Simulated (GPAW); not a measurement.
# ErB2 (P6/mmm) in GPAW: single point with PBE

Aim: the single point of ErB2 with PBE.

All numbers are computed with GPAW 26.7.0; they aren't measurements. Logs are shortened: lines on timing, memory, paths and dates and some standing lists are left out, and cuts for length are marked. The log counts tension as positive stress, the text compression.

## (1) The crystal as given

Symmetry: P6/mmm, No. 191, hexagonal system. Conventional cell: a = 3.280 Å, b = 3.280 Å, c = 3.790 Å, α = 90.00°, β = 90.00°, γ = 120.00°. Er (site symmetry 6/mmm) is surrounded by 12 B at 2.68 Å. Around B (site symmetry -6m2) lie 3 B at 1.89 Å.

## (2) Single point, PBE, collinear spin, ferromagnetic start

run.py reads:

```python
from ase import Atoms
from ase.dft.bandgap import bandgap
from ase.io import write
from ase.units import GPa
from gpaw import GPAW, PW

atoms = Atoms(['Er', 'B', 'B'],
              cell=[[3.28, 0.0, 0.0],
                    [-1.64, 2.8405633244, 0.0],
                    [0.0, 0.0, 3.79]],
              scaled_positions=[[0.0, 0.0, 0.0],
                                [0.6666666667, 0.3333333333, 0.5],
                                [0.3333333333, 0.6666666667, 0.5]],
              pbc=True)
atoms.set_initial_magnetic_moments([4.5, 0.0, 0.0])

calc = GPAW(mode=PW(800),
            xc='PBE',
            kpts={'size': (9, 9, 7), 'gamma': True},
            occupations={'name': 'fermi-dirac', 'width': 0.05},
            nbands=29,
            convergence={'density': 1e-05, 'energy': 1e-05},
            maxiter=150,
            txt='gpaw.txt')
atoms.calc = calc
energy = atoms.get_potential_energy()
forces = atoms.get_forces()
stress = atoms.get_stress()
calc.write('gs.gpw')
write('result.traj', atoms)
print(f'Energy: {energy:.6f} eV')
print('Forces (eV/A):')
print(forces.round(4))
print('Stress (GPa):', (stress / GPa).round(3))
print('Moments:', calc.get_magnetic_moments().round(3))
print('Fermi level:', round(calc.get_fermi_level(), 4), 'eV')
print(f'Gap: {bandgap(calc)[0]:.4f} eV, direct: {bandgap(calc, direct=True)[0]:.4f} eV')
```

Potentials or basis: GPAW PAW data sets (gpaw-data 1.2.1), pw.

Started as:

```
$ OMP_NUM_THREADS=1 python run.py
```

gpaw.txt:

```text
__  _  _
 | _ |_)|_||  |
 |__||  | ||/\| - 26.7.0

Input parameters:
  mode=PW(ecut=800.0),
  convergence={'density': 1e-05, 'energy': 1e-05},
  kpts=MonkhorstPack(size=(9, 9, 7), gamma=True),
  maxiter=150,
  nbands=29,
  occupations=Occupations(name='fermi-dirac', width=0.05),
  xc=XC(name='PBE')

Diagonalizing LCAO Hamiltonian
Converting LCAO to pw mode

         B  B

       Er

Atoms  # Å, Bohr magnetons
|   | symbol |         x |        y |        z |    initial magnetic moments |
|---|--------|-----------|----------|----------|-----------------------------|
| 0 |     Er |  0.000000 | 0.000000 | 0.000000 | ( 0.0000,  0.0000,  4.5000) |
| 1 |      B |  1.640000 | 0.946854 | 1.895000 | ( 0.0000,  0.0000,  0.0000) |
| 2 |      B | -0.000000 | 1.893709 | 1.895000 | ( 0.0000,  0.0000,  0.0000) |

Unit cell  # Å
| periodic |         x |        y |        z |  lengths |     angles |
|----------|-----------|----------|----------|----------|------------|
|      yes |  3.280000 | 0.000000 | 0.000000 | 3.280000 |  90.000000 |
|      yes | -1.640000 | 2.840563 | 0.000000 | 3.280000 |  90.000000 |
|      yes |  0.000000 | 0.000000 | 3.790000 | 3.790000 | 120.000000 |

Number of symmetries: 24
Symmetry operations  # r_c * U_cc + t_c -> r_c
|    | kind |            matrix            |
|----|------|------------------------------|
|  0 |  σ   |  1, 1, 0,  0,-1, 0,  0, 0, 1 |
|  1 |  C2  |  1, 1, 0,  0,-1, 0,  0, 0,-1 |
|  2 |  C6  |  1, 1, 0, -1, 0, 0,  0, 0, 1 |
|  3 |  S6  |  1, 1, 0, -1, 0, 0,  0, 0,-1 |
|  4 |  E   |  1, 0, 0,  0, 1, 0,  0, 0, 1 |
|  5 |  σ   |  1, 0, 0,  0, 1, 0,  0, 0,-1 |
|  6 |  σ   |  1, 0, 0, -1,-1, 0,  0, 0, 1 |
|  7 |  C2  |  1, 0, 0, -1,-1, 0,  0, 0,-1 |
|  8 |  σ   |  0, 1, 0,  1, 0, 0,  0, 0, 1 |
|  9 |  C2  |  0, 1, 0,  1, 0, 0,  0, 0,-1 |
| 10 |  C3  |  0, 1, 0, -1,-1, 0,  0, 0, 1 |
| 11 |  S3  |  0, 1, 0, -1,-1, 0,  0, 0,-1 |
| 12 |  C6  |  0,-1, 0,  1, 1, 0,  0, 0, 1 |
| 13 |  S6  |  0,-1, 0,  1, 1, 0,  0, 0,-1 |
| 14 |  σ   |  0,-1, 0, -1, 0, 0,  0, 0, 1 |
| 15 |  C2  |  0,-1, 0, -1, 0, 0,  0, 0,-1 |
| 16 |  σ   | -1, 0, 0,  1, 1, 0,  0, 0, 1 |
| 17 |  C2  | -1, 0, 0,  1, 1, 0,  0, 0,-1 |
| 18 |  C2  | -1, 0, 0,  0,-1, 0,  0, 0, 1 |
| 19 |  i   | -1, 0, 0,  0,-1, 0,  0, 0,-1 |
| 20 |  C3  | -1,-1, 0,  1, 0, 0,  0, 0, 1 |
| 21 |  S3  | -1,-1, 0,  1, 0, 0,  0, 0,-1 |
| 22 |  σ   | -1,-1, 0,  0, 1, 0,  0, 0, 1 |
| 23 |  C2  | -1,-1, 0,  0, 1, 0,  0, 0,-1 |

BZ-sampling:
  Number of BZ points: 567
  Number of IBZ points: 48

  Monkhorst-Pack size: [9, 9, 7]
  Monkhorst-Pack shift: [0, 0, 0]

K-points  # in reciprocal-cell coordinates
|     |                                coordinates |     weight |
|-----|--------------------------------------------|------------|
|   0 | (  0.00000000,   0.00000000,   0.00000000) | 0.00176367 |
|   1 | (  0.00000000,   0.00000000,   0.14285714) | 0.00352734 |
|   2 | (  0.00000000,   0.00000000,   0.28571429) | 0.00352734 |
|   3 | (  0.00000000,   0.00000000,   0.42857143) | 0.00352734 |
|   4 | (  0.11111111,   0.00000000,   0.00000000) | 0.01058201 |
|   5 | (  0.11111111,   0.00000000,   0.14285714) | 0.02116402 |
|   6 | (  0.11111111,   0.00000000,   0.28571429) | 0.02116402 |
|   7 | (  0.11111111,   0.00000000,   0.42857143) | 0.02116402 |
|   8 | (  0.22222222,  -0.11111111,   0.00000000) | 0.01058201 |
|   9 | (  0.22222222,  -0.11111111,   0.14285714) | 0.02116402 |
| ... |                                            |            |
|  47 | (  0.44444444,   0.44444444,   0.42857143) | 0.02116402 |

Plane wave coefficients: 1834
Cutoff: 800.0 eV

Spin-components: 2 (collinear spins)
Bands:           29
Projectors:      18
Spin-degeneracy: 1
Datatype:        complex128

Parallelization:
  kpt:    1
  domain: 1
  band:   1

Density:
  Valence electrons: 28.0
  Components: 2
  Grid points: [24 24 25]
  Charge: 0.0  # |e|

Potential:
  Grid points: [24 24 25]

species:
  Er:
    name:    Erbium
    Z:       68.0
    valence: 22
    core:    46
    charge:  0.0  # [|e|]
    compensation charges:
      type: gauss
      rc: 0.35  # [Å]
      lmax: 2
    cutoffs:
      filter: 1.16  # [Å]
      core: 1.71  # [Å]
    projectors
    | kind |    occ | energy [eV] | rcut [Å] |
    |------|--------|-------------|----------|
    |   5s |  2.000 |     -51.863 |    1.164 |
    |   6s |  2.000 |      -3.832 |    1.164 |
    |   5p |  6.000 |     -26.385 |    1.164 |
    |   6p |  0.000 |      -1.134 |    1.164 |
    |   5d |  0.000 |      -0.915 |    1.164 |
    |   4f | 12.000 |      -3.131 |    1.164 |
    |    d |        |      26.296 |    1.164 |
    |    f |        |      24.080 |    1.164 |

    Using partial waves for Er as LCAO basis

  B:
    name:    Boron
    Z:       5.0
    valence: 3
    core:    2
    charge:  0.0  # [|e|]
    compensation charges:
      type: gauss
      rc: 0.20  # [Å]
      lmax: 2
    cutoffs:
      filter: 1.14  # [Å]
      core: 1.38  # [Å]
    projectors
    | kind |    occ | energy [eV] | rcut [Å] |
    |------|--------|-------------|----------|
    |   2s |  2.000 |      -9.443 |    0.635 |
    |   2p |  1.000 |      -3.606 |    0.635 |
    |    s |        |      17.768 |    0.635 |
    |    p |        |      23.605 |    0.635 |
    |    d |        |       0.000 |    0.635 |

    Using partial waves for B as LCAO basis

Reference energy: -357435.808841  # eV

eigensolver:
  PPCG
  Converge bands: occupied
  niter=2

density mixing:
  MSR1-Mixer
  Pratt-step length: 0.05
  Maximum mixing coefficient: 0.75
  Old densities: 10
  SVD Regularization: 0.005
  Good broyden scale: 1.0
  Trust region scale: 1.0
  Backstep threshold: 4.0
  History deletion threshold: 6.0
  Fourier metric: weight=20.0, sigma=0.015

occupation numbers:
  Fermi-Dirac:
    width: 0.0500  # eV

poisson solver:
  ecut: 6400.0  # eV

xc functional:
  name: PBE with 2 nearest neighbor stencil

convergence criteria:
- Maximum integral of absolute [dens]ity change: 1e-05 electrons / valence electron
- Maximum [total energy] change in last 3 cyles: 1e-05 eV / valence electron
- Maximum integral of absolute [eigenst]ate change: 4e-08 eV^2 / valence electron
maximum number of iterations: 150

SCF iterations
|iter     | |      energy | eigst |  dens |  magmom |
|---------|-|-------------|-------|-------|---------|
|iter:   1| |  -77.317981 | +0.39 |       |  +4.0847|
|iter:   2| |  -54.547358 | -1.30 | -0.37 |  +3.9110|
|iter:   3| | -232.296177 | +0.49 | -0.41 |  +1.4023|
|iter:   4| |  -19.966891 | +1.28 | -0.05 |  +1.5622|
|iter:   5| |  -20.763972 | -0.42 | -0.63 |  +2.3911|
|iter:   6| |  -22.425759 | -0.74 | -0.59 |  +1.4664|
|iter:   7| |  -18.049565 | -0.81 | -0.55 |  +2.2814|
|iter:   8| |  -18.996000 | -1.14 | -0.86 |  +1.8188|
|iter:   9| |  -17.094473 | -1.46 | -0.72 |  +2.2254|
|iter:  10| |  -17.764681 | -1.88 | -1.32 |  +1.9625|
|iter:  11| |  -17.051039 | -2.17 | -0.88 |  +2.2004|
|iter:  12| |  -17.109509 | -3.54 | -1.35 |  +2.2207|
|iter:  13| |  -17.134032 | -2.88 | -1.32 |  +2.4068|
|iter:  14| |  -17.199776 | -3.24 | -1.72 |  +2.5801|
|iter:  15| |  -17.155437 | -3.85 | -1.63 |  +2.6340|
|iter:  16| |  -17.154862 | -4.69 | -2.32 |  +2.6463|
|iter:  17| |  -17.154457 | -4.93 | -2.31 |  +2.6541|
|iter:  18| |  -17.154197 | -5.49 | -2.69 |  +2.6545|
|iter:  19| |  -17.154332c| -6.90 | -3.31 |  +2.6544|
|iter:  20| |  -17.154234c| -7.18 | -3.73 |  +2.6543|
|iter:  21| |  -17.154288c| -8.07c| -3.95 |  +2.6541|
|iter:  22| |  -17.154268c| -8.36c| -4.35 |  +2.6540|
|iter:  23| |  -17.154271c| -7.68c| -4.64 |  +2.6539|
|iter:  24| |  -17.154274c| -8.46c| -5.15c|  +2.6539|

Converged in 24 steps
Energy contributions relative to reference atoms: (reference = -357435.808841)

Energy contributions:
  Kinetic:         -72.420894
  Coulomb:          67.074975
  Zero:              1.235764
  External:          0.000000
  Xc:              -12.973399
  Entropy:          -0.141440
  Spinorbit:         0.000000
  ----------------------------
  Free energy:     -17.224994
  Extrapolated:    -17.154274

dipole moment: (-8.198257, -14.199797, -18.945972)  # |e|*Ang

Total magnetic moment: (0.000000, 0.000000, 2.653852)

Local magnetic moments
|        x |        y |        z |
|----------|----------|----------|
| 0.000000 | 0.000000 | 2.605916 |  # Er   0
| 0.000000 | 0.000000 | 0.008134 |  # B    1
| 0.000000 | 0.000000 | 0.008134 |  # B    2

Fermi level: 10.294
Eigenvalues  # (at kpt = [0.000, 0.000, 0.000])
| band index |      eig [eV] | occ [0-1] |      eig [eV] | occ [0-1] |
|------------|---------------|-----------|---------------|-----------|
|          0 |       -38.192 |     1.000 |       -37.078 |     1.000 |
|        ... |               |           |               |           |
|          7 |         8.068 |     1.000 |         9.725 |     1.000 |
|          8 |         8.068 |     1.000 |         9.928 |     0.999 |
|          9 |         8.186 |     1.000 |         9.988 |     0.998 |
|         10 |         8.186 |     1.000 |        10.197 |     0.874 |
|         11 |         8.361 |     1.000 |        10.197 |     0.874 |
|         12 |         9.611 |     1.000 |        10.205 |     0.855 |
[... 8 lines left out ...]
|         21 |        17.206 |     0.000 |        17.524 |     0.000 |
|         22 |        17.206 |     0.000 |        17.524 |     0.000 |
|        ... |               |           |               |           |
|         28 |        31.055 |     0.000 |        31.244 |     0.000 |

No gap
No difference between direct/indirect transitions

Forces  # eV/Ang
|        x |       y |       z |
|----------|---------|---------|
|  0.00000 | 0.00000 | 0.00000 |  # Er   0
|  0.00000 | 0.00000 | 0.00000 |  # B    1
| -0.00000 | 0.00000 | 0.00000 |  # B    2

Stress tensor  # eV/Ang^3
|         x |         y |         z |
|-----------|-----------|-----------|
|  0.020387 | -0.000000 |  0.000000 |
| -0.000000 |  0.020387 |  0.000000 |
|  0.000000 |  0.000000 | -0.030141 |

# Writing to gs.gpw (mode='')
```

Wall time 5.6 min (1 thread of Intel Xeon Platinum 8259CL at 2.50GHz (Skylake/Cascade Lake), shared host); peak memory 0.28 GiB.

Results:

```
Free energy            : -17.2250 eV
Pressure               : -0.6 GPa
Band gap on the k mesh : none (metal or under the smearing width)
Net moment             : 2.65 μB per cell
Site moments           : Er +2.61; B +0.01 μB
```

Stress tensor (GPa, compression positive):
```
-3.27  0.00  0.00
 0.00 -3.27  0.00
 0.00  0.00  4.83
```

Caveat: one-centre terms of the f shell are cut off; the magnetic or orbital state may not be the lowest; spin-orbit coupling is left out, which moves the levels of the heavy elements; without U or exact exchange the f levels are misplaced, which can close gaps and shift moments and volumes. The state reached can hang on the start; a lower one may exist.
